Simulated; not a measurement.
**TaRu: the effect of dispersion**

TaRu:

```
Ta Ru
1.0
     3.18700    0.00000    0.00000
     0.00000    3.18700    0.00000
     0.00000    0.00000    3.18700
Ta Ru
1 1
Direct
  0.50000 0.50000 0.50000
  0.00000 0.00000 0.00000
```

Alike in all runs:

* Program: an electronic-structure code
* Task: relaxation of cell and atoms
* Functional: PBE
* Potentials or basis: built-in PAW
* Cutoff: 420 eV (not typed: the program's choice for these potentials)
* k mesh: 8 × 8 × 8
* Occupations: fermi-dirac, width 0.05 eV
* Spin: no spin polarisation

Each run relaxes the cell or the atoms first.

```csv
dispersion,relaxed volume (Å³/atom),relaxed volume (Å³/atom)
none,?,?
D3(BJ),15.59,15.59
D3(BJ)-ATM,15.68,15.68
D4,15.75,15.75
```

What does the run with dispersion none give?

Relaxed volume 16.00 Å³/atom; relaxed volume 16.00 Å³/atom.

Caveats: the plane-wave basis is chosen anew once the cell has moved, so the energies of steps on either side of that aren't comparable; pairwise dispersion overbinds metals, which lowers pressure and volume (some runs).

Time and hardware: 4 timed runs behind this (inputs of 2 atoms) needed 4.4 to 4.9 s of wall time each, on 2 threads of Arm Neoverse V1. For example: PBE cell relaxation, 4.4 s; PBE+D3(BJ) cell relaxation, 4.5 s; PBE+D4 cell relaxation, 4.8 s. Each time covers all that its run computed. The hosts were shared, and the program was a development build.
